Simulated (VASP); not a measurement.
**LiO: single point with PBE**

Crystal: LiO.

```
O Li
1.0
     2.53812    0.00000    0.00000
     0.00000    2.53812    0.00000
     0.00000    0.00000    2.53812
O Li
1 1
Direct
  0.99452 0.00908 0.99971
  0.48069 0.49336 0.50231
```

The cell comes from a database or a generator and needn't be the stable form of this composition.

The cell isn't the ideal one: atoms moved at random, drawn with an rms of 0.05 Å.

```json
{
 "Program": "VASP 6.6.1",
 "Task": "single point",
 "Functional": "PBE",
 "Potentials or basis": "VASP PAW PBE potentials, release 64 (O, Li_sv)",
 "Cutoff": "520 eV",
 "k mesh": "10 × 10 × 10",
 "Occupations": "fermi-dirac, width 0.05 eV",
 "Spin": "no spin polarisation"
}
```

| Property | Result |
| --- | --- |
| Largest force | 0.063 eV/Å |
| Band gap on the k mesh | none (metal or under the smearing width) |

Forces on the atoms (eV/Å):
```
O   -0.041 -0.047  0.008
Li   0.041  0.047 -0.008
```

Levels at points of the mesh, in eV from the Fermi level:
| k point | band 2 | band 3 | band 4 | band 5 | band 6 | band 7 |
| --- | --- | --- | --- | --- | --- | --- |
| (0.00, 0.00, 0.00) | -17.60 | -0.19 | -0.19 | -0.18 | 8.67 | 17.11 |
| (0.50, 0.00, 0.00) | -16.76 | -4.20 | 0.39 | 0.39 | 9.51 | 14.69 |
| (0.00, 0.50, 0.00) | -16.76 | -4.20 | 0.39 | 0.39 | 9.51 | 14.69 |
| (0.00, 0.00, 0.50) | -16.76 | -4.19 | 0.39 | 0.39 | 9.52 | 14.67 |
| (0.50, 0.50, 0.00) | -15.77 | -3.66 | -3.66 | 0.79 | 11.88 | 13.95 |
| (0.00, 0.50, 0.50) | -15.77 | -3.66 | -3.66 | 0.79 | 11.92 | 13.96 |
| (0.50, 0.00, 0.50) | -15.77 | -3.66 | -3.66 | 0.79 | 11.93 | 13.96 |
| (0.50, 0.50, 0.50) | -14.96 | -2.31 | -2.31 | -2.30 | 9.73 | 9.74 |

Wall time 27 s on 1 thread of Intel(R) Xeon(R) 6975P-C (Granite Rapids) (shared host), peak memory 0.19 GiB.

Caveat: an odd number of electrons without spin polarisation forces a metal; a magnetic or distorted state may lie lower.
